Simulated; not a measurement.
Input for the program (plane-wave DFT, PAW):

```yaml
crystal:
  lattice:
    - [3.4389257168, 0.0, 0.0]
    - [-1.7194628584, 2.9781970325, 0.0]
    - [0.0, 0.0, 6.1480322355]
  atoms:
    - { symbol: Ta, position: [0.0, 0.0, 0.0] }
    - { symbol: Se, position: [0.6666666667, 0.3333333333, 0.7284966922] }
    - { symbol: Se, position: [0.3333333333, 0.6666666667, 0.2715033078] }
basis:
  ecutwfc: 420
kpoints:
  mp_grid: { grid: [12, 12, 6] }
hamiltonian:
  xc: pbe
  dispersion: d3bj
scf:
  occupations: { method: gaussian, width: 0.1 }
output:
  forces: true
  stress: true
  eigenvalues: true
  write_density: true
  write_potential: true
  elf: true
  volumetric_format: npy
relax:
  adjacent_minimum: "off"
  f_tol: 0.02
  max_steps: 70
  cell: { stress_tol: 0.1 }
```

Run as
```bash
dft run input.yaml --threads 2 --pin off --max-ram 5120MiB --backend cpu --events-out ev --progress --plain --runs-dir out
```

Theory: DFT PBE+D3(BJ), scalar-relativistic, plane waves, PAW.

Part of what the program printed, abridged (iterations and final results):

```
SCF iter   1: F=—  HF=-20874.124134 eV  |F-HF|=—  |Δ(HF+E_count)|=         —  Δρ=2.21e-3  dr2=9.96e-3  ethr=1.77e-3  ⟨swp⟩=5.3  Hψ=10956  notcnv=0
SCF iter   2: F=—  HF=-20874.124401 eV  |F-HF|=—  |Δ(HF+E_count)|=   2.66e-4  Δρ=1.33e-3  dr2=4.07e-3  ethr=2.21e-5  ⟨swp⟩=2.0  Hψ=3964  notcnv=0
SCF iter   3: F=—  HF=-20874.123779 eV  |F-HF|=—  |Δ(HF+E_count)|=   6.22e-4  Δρ=2.42e-4  dr2=6.05e-5  ethr=9.05e-6  ⟨swp⟩=2.0  Hψ=3331  notcnv=0  defer=4
SCF iter   4: F=—  HF=-20874.123784 eV  |F-HF|=—  |Δ(HF+E_count)|=   5.16e-6  Δρ=6.26e-5  dr2=2.48e-6  ethr=1.34e-7  ⟨swp⟩=2.0  Hψ=3535  notcnv=0  defer=4
SCF iter   5: F=-20874.123785 eV  HF=-20874.123785 eV  |F-HF|=7.88e-9  |Δ(HF+E_count)|=   5.77e-7  Δρ=1.24e-5  dr2=7.25e-8  ethr=5.52e-9  ⟨swp⟩=2.0  Hψ=3660  notcnv=0  defer=4
SCF iter   6: F=-20874.123785 eV  HF=-20874.123785 eV  |F-HF|=6.26e-10  |Δ(HF+E_count)|=   3.43e-8  Δρ=3.46e-6  dr2=3.90e-9  ethr=1.61e-10  ⟨swp⟩=6.8  Hψ=17570  notcnv=0
SCF 1 converged in 6 iterations: F = -20874.123785 eV  dr2 = 3.90e-9
relax step   1: F+E_penalty+E_count = -20874.12378457 eV  Δ(F+E_penalty+E_count) = +0.000e0 eV  max|allowed force component| = 4.022e-4 eV/Å  Δτ_max = 0.0000 Å  P = +0.000 GPa  Ω = 62.967 Å³  (6 SCF iters, dr2 threshold 1.00e-7 eV, accepted)
Initial density: handed on by an earlier stage of this run
Initial wavefunctions: pseudopotential atomic-orbital guess (no wavefunctions were taken with the density)
SCF iter   1: F=—  HF=-20874.123789 eV  |F-HF|=—  |Δ(HF+E_count)|=         —  Δρ=3.46e-6  dr2=3.65e-9  ethr=3.01e-8  ⟨swp⟩=3.4  Hψ=17575  notcnv=0
SCF iter   2: F=—  HF=-20874.123785 eV  |F-HF|=—  |Δ(HF+E_count)|=   4.24e-6  Δρ=1.37e-6  dr2=1.85e-9  ethr=8.12e-12  ⟨swp⟩=3.0  Hψ=5501  notcnv=0
SCF iter   3: F=—  HF=-20874.123785 eV  |F-HF|=—  |Δ(HF+E_count)|=   2.29e-9  Δρ=5.93e-7  dr2=1.63e-10  ethr=4.11e-12  ⟨swp⟩=2.0  Hψ=4856  notcnv=0
SCF iter   4: F=-20874.123785 eV  HF=-20874.123785 eV  |F-HF|=3.64e-12  |Δ(HF+E_count)|=  1.06e-10  Δρ=1.45e-7  dr2=1.31e-11  ethr=1.00e-12  ⟨swp⟩=6.6  Hψ=12774  notcnv=0
SCF 2 converged in 4 iterations: F = -20874.123785 eV  dr2 = 1.31e-11
SCF converged after 4 iterations
Free energy (F): -20874.123785 eV
Harris-Foulkes:  -20874.123785 eV  (|F-HF|=3.64e-12)
Internal energy: -20874.116223 eV  (E = F + TS)
E sigma→0 (E₀):  -20874.120004 eV
Entropy (-TS):   -0.007561 eV (-2.520 meV/atom)
Fermi energy:    12.559138 eV
--- Per-component energies (eV) ---
  E_band       = -838.910386
  E_kinetic    = 604.503910
  E_local      = -5283.990390  (includes V_loc(G=0)·N_el)
  E_nonlocal   = -1177.098924
  E_hartree    = 2547.396833
  E_xc         = -428.110837
  E_vxc        = -402.090794  (∫ρ·V_xc dr)
  E_paw        = -12219.120433  (= ΣΔE_a)
  E_vpaw       = 324.973180  (= ΣTr[D̂ρ^β])
  E_aug_tail   = -0.001005  (compensation charges beyond the density's cutoff)
  E_ewald      = -4916.299659
  E_disp       = -1.395717  (pairwise vdW)
  E_smearing   = -0.007561  (= −TS)
--- Forces (eV/Å), atoms counted from 1 ---
  atom   1  Ta     0.00000000     0.00000000     0.00000000
  atom   2  Se     0.00000000     0.00000000    -0.00039711
  atom   3  Se     0.00000000     0.00000000     0.00039711
--- Stress (GPa, compression-positive) ---
        0.000849       0.000000       0.000000
        0.000000       0.000849       0.000000
        0.000000       0.000000      -0.000596
  P = ⅓ Tr σ = 0.0004 GPa (0.004 kbar)
--- Band table (eV; the first three rows and the last of 100) ---
  k-point 0: bands = ["-56.1271", "-35.3036", "-35.3036", "-35.3030", "-35.3030", "-35.2951", "-35.2947", "-35.2947", "-35.2947", "-35.2947", "-35.2945", "-22.5849", "-22.5837", "-22.5837", "-2.4375", "-0.7491", "5.6174", "9.5159", "9.5159", "11.8004", "12.2306", "12.6693", "12.6693", "12.8363", "12.8363", "16.2294", "16.2294"]
  k-point 1: bands = ["-56.1271", "-35.3038", "-35.3038", "-35.3029", "-35.3029", "-35.2951", "-35.2948", "-35.2948", "-35.2946", "-35.2946", "-35.2946", "-22.5849", "-22.5837", "-22.5837", "-2.3606", "-0.8914", "5.8976", "9.5309", "9.5309", "10.8007", "12.5963", "12.5963", "12.8296", "12.8296", "12.8629", "16.3663", "16.3663"]
  k-point 2: bands = ["-56.1271", "-35.3039", "-35.3039", "-35.3027", "-35.3027", "-35.2950", "-35.2949", "-35.2949", "-35.2947", "-35.2945", "-35.2945", "-22.5850", "-22.5837", "-22.5837", "-2.1510", "-1.2232", "6.6155", "9.5290", "9.5620", "9.5620", "12.4590", "12.4590", "12.8158", "12.8158", "13.2491", "16.6447", "16.6447"]
  k-point 99: bands = ["-56.1175", "-35.3046", "-35.3034", "-35.3034", "-35.3021", "-35.2940", "-35.2940", "-35.2940", "-35.2937", "-35.2933", "-35.2933", "-22.7324", "-22.7324", "-22.5330", "-0.3377", "-0.3377", "7.4246", "7.4246", "7.5173", "8.6411", "9.3080", "9.3080", "13.5966", "13.5966", "14.1231", "17.5209", "17.5209"]
--- Relaxed structure (1 steps of the walk, 1 accepted, 1 SCFs on fresh bases) ---
  F+E_penalty+E_count = -20874.12378457 eV   max|allowed force component| = 3.971e-4 eV/Å   (the final SCF, on the basis selected at the relaxed cell)
  cell:  # Å, volume = 62.9669 Å³
    - [3.43892571, 0.0, 0.0]
    - [-1.71946285, 2.97819703, 0.0]
    - [0.0, 0.0, 6.1480322355]
  atoms:
    - { symbol: Ta, position: [0.0, 0.0, 0.0] }
    - { symbol: Se, position: [0.66666666, 0.33333333, 0.72849669] }
    - { symbol: Se, position: [0.33333333, 0.66666666, 0.2715033078] }
```

The relaxation met its thresholds.

The run took 5.8 s on 2 threads of Intel(R) Xeon(R) Platinum 8488C (Sapphire Rapids), on a shared host, peak memory 0.51 GiB.

Spin–orbit coupling is left out, which can shift energies with elements as heavy as these. Spin polarisation was left out, and a magnetic state may lie lower.